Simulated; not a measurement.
# EuS (Fm-3m): energies of magnetic orders

Aim: at the geometry relaxed with parallel moments, start EuS (Fm-3m) in several magnetic orders and compare their energies.

The COD entry's cell or inner coordinates are ideal or old and differ from later refinements, so a difference from it is no clean test against experiment.

Method: DFT r²SCAN, scalar-relativistic, plane waves, PAW.

## 1. The starting structure

The structure is cubic, space group Fm-3m (No. 225). Conventional cell: a = 5.873 Å, b = 5.873 Å, c = 5.873 Å, α = 90.00°, β = 90.00°, γ = 90.00°. Eu (site symmetry m-3m) has 6 S at 2.94 Å as nearest neighbours. S (site symmetry m-3m) is surrounded by 6 Eu at 2.94 Å.

Coordinates:

```cif
data_structure
_symmetry_space_group_name_H-M 'Fm-3m'
_symmetry_Int_Tables_number 225
_cell_length_a 5.8734
_cell_length_b 5.8734
_cell_length_c 5.8734
_cell_angle_alpha 90.000
_cell_angle_beta 90.000
_cell_angle_gamma 90.000
_cell_volume 202.61
loop_
_atom_site_label
_atom_site_type_symbol
_atom_site_symmetry_multiplicity
_atom_site_Wyckoff_symbol
_atom_site_fract_x
_atom_site_fract_y
_atom_site_fract_z
_atom_site_occupancy
Eu1 Eu 4 a 0.00000 0.00000 0.00000 1
S1 S 4 b 0.50000 0.00000 0.00000 1
```

An earlier run at r²SCAN left this cell at 25.326 Å³/atom and 0.00 GPa (10×10×10 mesh).

## 2. Ferromagnetic, larger cell

The input, input.yaml:

```yaml
crystal:
  lattice:
    - [0.0, 2.9366767987, -2.9366767987]
    - [0.0, 2.9366767987, 2.9366767987]
    - [5.8733535974, 0.0, 0.0]
  atoms:
    - { symbol: Eu, position: [0.0, 0.0, 0.0], spin: 7.0 }
    - { symbol: S, position: [0.0, 1.0, 0.5] }
    - { symbol: Eu, position: [0.5, 0.5, 0.5], spin: 7.0 }
    - { symbol: S, position: [0.5, 1.5, 1.0] }
basis:
  ecutwfc: 500
  ecutrho_ratio: 4
kpoints:
  mp_grid: { grid: [6, 6, 6] }
hamiltonian:
  xc: r2scan
scf:
  occupations: { method: gaussian, width: 0.05 }
  lower_state_search: "off"
output:
  forces: true
  stress: true
  eigenvalues: true
  populations: true
magnetization:
  spin_polarized: true
```

On the command line:

```console
$ dft run input.yaml --threads 2 --pin off --max-ram 5120MiB --backend cpu --events-out ev --progress --plain --runs-dir out
```

## 3. Antiferromagnetic, propagation vector (1, 0, 0)

input.yaml: that of step 2 with these lines changed.

```diff
@@ -8,3 +8,3 @@
     - { symbol: S, position: [0.0, 1.0, 0.5] }
-    - { symbol: Eu, position: [0.5, 0.5, 0.5], spin: 7.0 }
+    - { symbol: Eu, position: [0.5, 0.5, 0.5], spin: -7.0 }
     - { symbol: S, position: [0.5, 1.5, 1.0] }
```

## 4. Ferromagnetic, larger cell

The input, input.yaml:

```yaml
crystal:
  lattice:
    - [-2.9366767987, -2.9366767987, 5.8733535974]
    - [-5.8733535974, -2.9366767987, 2.9366767987]
    - [-2.9366767987, -5.8733535974, 2.9366767987]
  atoms:
    - { symbol: Eu, position: [0.0, 0.0, 0.0], spin: 7.0 }
    - { symbol: S, position: [1.25, -0.75, -0.75] }
    - { symbol: Eu, position: [0.5, 0.5, 0.5], spin: 7.0 }
    - { symbol: S, position: [1.75, -0.25, -0.25] }
basis:
  ecutwfc: 500
  ecutrho_ratio: 4
kpoints:
  mp_grid: { grid: [8, 8, 8] }
hamiltonian:
  xc: r2scan
scf:
  occupations: { method: gaussian, width: 0.05 }
  lower_state_search: "off"
output:
  forces: true
  stress: true
  eigenvalues: true
  populations: true
magnetization:
  spin_polarized: true
```

## 5. Antiferromagnetic, propagation vector (1/2, 1/2, -1/2)

input.yaml: that of step 4 with these lines changed.

```diff
@@ -8,3 +8,3 @@
     - { symbol: S, position: [1.25, -0.75, -0.75] }
-    - { symbol: Eu, position: [0.5, 0.5, 0.5], spin: 7.0 }
+    - { symbol: Eu, position: [0.5, 0.5, 0.5], spin: -7.0 }
     - { symbol: S, position: [1.75, -0.25, -0.25] }
```

## 6. No spin polarisation

The input, input.yaml:

```yaml
crystal:
  lattice:
    - [0.0, 2.9366767987, 2.9366767987]
    - [2.9366767987, 0.0, 2.9366767987]
    - [2.9366767987, 2.9366767987, 0.0]
  atoms:
    - { symbol: Eu, position: [0.0, 0.0, 0.0] }
    - { symbol: S, position: [0.5, 0.5, 0.5] }
basis:
  ecutwfc: 500
  ecutrho_ratio: 4
kpoints:
  mp_grid: { grid: [10, 10, 10] }
hamiltonian:
  xc: r2scan
scf:
  occupations: { method: gaussian, width: 0.05 }
output:
  forces: true
  stress: true
  eigenvalues: true
```

(Steps that only read results are left out.)

**Question.** What will these runs give? Wanted: orders tried; lowest; next above it.

The runs gave:

| quantity | value |
| --- | --- |
| orders tried | 4 |
| lowest | ferromagnetic |
| largest moment there | 6.79 μB |
| next above it | antiferromagnetic, propagation vector (1, 0, 0), 14.0 meV/atom |

**Reading.** Of the orders that kept their pattern, the lowest is: ferromagnetic. The next lies 14.0 meV/atom higher. Under stress at this geometry, and so lower once relaxed: no spin polarisation (-5.0 GPa). Only these orders were tried, at zero temperature; the one found in experiment may not be among them. No U or exact exchange acts on the open f shell of Eu, so the metal holds for this level alone. Spin–orbit coupling is left out, though the cell holds Eu; it splits the 4f levels. The compound has a measured gap of 1.72 eV (direct; 300 K; powder; “Crystal-field mediated electronic transitions of EuS up to 35 GPa”, 2022, pmc:8786971); with open d or f shells and no spin polarisation, the metallic result here does not describe the real solid.

**Sources of the measured values.**

From “Crystal-field mediated electronic transitions of EuS up to 35 GPa”, 2022, pmc:8786971, for a powder of EuS at 300 K: band gap 1.72 eV (direct).

Cost: 6 of the runs behind this (r2SCAN single point; inputs of 2 to 4 atoms) took 21 s to 1.8 min of wall time each (median 62 s), on 2 threads of Intel Xeon at 2.7 GHz. The hosts were shared, and the program was a development build.
